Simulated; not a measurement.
Rigid (110) slab of TiAl, space group P4/mmm (No. 123):

```yaml
crystal:
  lattice:
    - [3.95295, 0.00000, 0.00000]
    - [0.00000, 4.03874, 0.00000]
    - [0.00000, 0.00000, 22.92943]
  atoms:
    - { symbol: Ti, position: [0.50000, 0.00000, 0.37070] }
    - { symbol: Al, position: [0.00000, 0.50000, 0.37070] }
    - { symbol: Ti, position: [0.00000, 0.00000, 0.45690] }
    - { symbol: Al, position: [0.50000, 0.50000, 0.45690] }
    - { symbol: Ti, position: [0.50000, 0.00000, 0.54242] }
    - { symbol: Al, position: [0.00000, 0.50000, 0.54417] }
    - { symbol: Ti, position: [0.00000, 0.00000, 0.62574] }
    - { symbol: Al, position: [0.50000, 0.50000, 0.62844] }
```

Method: DFT PBEsol, scalar-relativistic, plane waves, PAW. Plane waves to 420 eV, a k mesh through Γ of 7×7×1 on the computed 9-atom cell and Gaussian smearing (0.10 eV); no spin polarisation. The cell repeats along c with a dipole correction in the vacuum.

An adatom of S is held over the places (i/6, j/6) of the 1×1 surface cell, counted from the highest atom (Al), and only its height relaxes; one adatom per 16.0 Å².

Heights over the highest slab atom in Å:

```csv
i,j=0,j=1,j=2,j=3,j=4,j=5
0,2.09,1.97,1.66,1.37,1.66,1.97
1,1.98,1.87,1.70,1.70,1.70,1.87
2,1.67,1.70,1.87,1.96,1.87,1.70
3,1.42,1.68,1.96,2.05,1.96,1.68
4,1.67,1.70,1.87,1.96,1.87,1.70
5,1.98,1.87,1.70,1.70,1.70,1.87
```

Question: Among these places, where is the adatom most and least stable, and how far apart in energy?

Answer: Lowest at (i, j) = (3, 0); highest at (0, 0), 2.15 eV above. All energies in eV:

```
i j=0   j=1   j=2   j=3   j=4   j=5
0  2.15  1.81  0.99  0.51  0.99  1.81
1  1.80  1.49  1.10  1.22  1.10  1.49
2  0.75  0.85  1.44  1.72  1.44  0.85
3  0.00  0.73  1.57  1.84  1.57  0.73
4  0.75  0.85  1.44  1.72  1.44  0.85
5  1.80  1.49  1.10  1.22  1.10  1.49
```

Wall times, where recorded: PBEsol cell relaxation (2 atoms), 13 s; PBEsol relaxation (17 runs, 8 to 9 atoms), 32 s to 3.8 min each. They ran on one thread of various AMD EPYC and Intel Xeon processors. Launch command: `dft run input.yaml --threads 1 --pin off --max-ram 2560MiB --backend cpu --events-out ev --progress --plain --runs-dir out`. The times give a sense of scale, and aren't a controlled comparison. The hosts were shared, so the times are rough. The program was a development build.
